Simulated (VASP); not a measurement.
Set up this calculation in VASP 6.6.1, as the native input.

| Item | Value |
| --- | --- |
| Task | single point |
| Functional | PBE |
| Potentials or basis | VASP PAW PBE potentials, release 64 (Mg, Zn, O) |
| Cutoff | 520 eV |
| k mesh | 2 × 2 × 2, shifted |
| Occupations | gaussian, width 0.01 eV |
| Spin | no spin polarisation |
| Dipole correction | no |
| Further INCAR settings | LREAL = Auto; ALGO = Fast; EDIFF = 1e-07; NBANDS = 141 |

The structure of MgZnO2 lies in POSCAR:

```
MgZnO2
1.0
    4.9482208667      2.8568566494      5.2033671099
   -4.9482208667      2.8568566494      5.2033671099
    0.0000000000     -5.7137132988      5.2033671099
Mg Zn O
9 9 18
Direct
    0.2767204411      0.6100537744      0.6100537744
    0.2767204411      0.9433871077      0.2767204411
    0.6100537744      0.2767204411      0.6100537744
    0.2767204411      0.2767204411      0.9433871077
    0.6100537744      0.6100537744      0.2767204411
    0.9433871077      0.9433871077      0.6100537744
    0.6100537744      0.9433871077      0.9433871077
    0.9433871077      0.2767204411      0.2767204411
    0.9433871077      0.6100537744      0.9433871077
    0.2234725747      0.2234725747      0.5568059081
    0.2234725747      0.5568059081      0.2234725747
    0.5568059081      0.8901392414      0.5568059081
    0.2234725747      0.8901392414      0.8901392414
    0.5568059081      0.2234725747      0.2234725747
    0.8901392414      0.5568059081      0.5568059081
    0.5568059081      0.5568059081      0.8901392414
    0.8901392414      0.8901392414      0.2234725747
    0.8901392414      0.2234725747      0.8901392414
    0.4052402330      0.7385735664      0.7385735664
    0.4052402330      0.0719068997      0.4052402330
    0.7385735664      0.4052402330      0.7385735664
    0.4052402330      0.4052402330      0.0719068997
    0.7385735664      0.7385735664      0.4052402330
    0.0719068997      0.0719068997      0.7385735664
    0.7385735664      0.0719068997      0.0719068997
    0.0719068997      0.4052402330      0.4052402330
    0.0719068997      0.7385735664      0.0719068997
    0.3519000845      0.3519000845      0.6852334178
    0.3519000845      0.6852334178      0.3519000845
    0.6852334178      0.0185667512      0.6852334178
    0.3519000845      0.0185667512      0.0185667512
    0.6852334178      0.3519000845      0.3519000845
    0.0185667512      0.6852334178      0.6852334178
    0.6852334178      0.6852334178      0.0185667512
    0.0185667512      0.0185667512      0.3519000845
    0.0185667512      0.3519000845      0.0185667512
```

The cell comes from a database or a generator and needn't be the stable form of this composition.

The cell isn't the ideal one: the perfect crystal in a cell of 36 atoms.

One way to write it, as run:

INCAR

```
SYSTEM = MgZnO2
  PREC = Accurate
  ENCUT = 520
  EDIFF = 1E-7
  ISMEAR = 0
  SIGMA = 0.01
  LREAL = Auto
  LASPH = .True.
  NELM = 100
  ALGO = Fast
  ISIF = 2
  LWAVE = .False.
  LCHARG = .True.
  GGA = PE
  LELF = .True.
  LVHAR = .True.
  NBANDS = 141
```

KPOINTS

```
Automatic mesh
0
Gamma
  2 2 2
  0.5 0.5 0.5
```

Potentials or basis: VASP PAW PBE potentials, release 64 (Mg, Zn, O).

Launch:

```console
$ cat potpaw_PBE.64/Mg/POTCAR potpaw_PBE.64/Zn/POTCAR potpaw_PBE.64/O/POTCAR > POTCAR
$ mpirun -np 1 vasp_std > vasp.out
```

It gave:

- Pressure: 0.2 GPa
- Largest force: 0.061 eV/Å
- Band gap on the k mesh: 2.68 eV

Run time: 2.8 min on 1 thread of Intel(R) Xeon(R) 6975P-C (Granite Rapids), with other jobs on the host, peak memory 0.53 GiB.
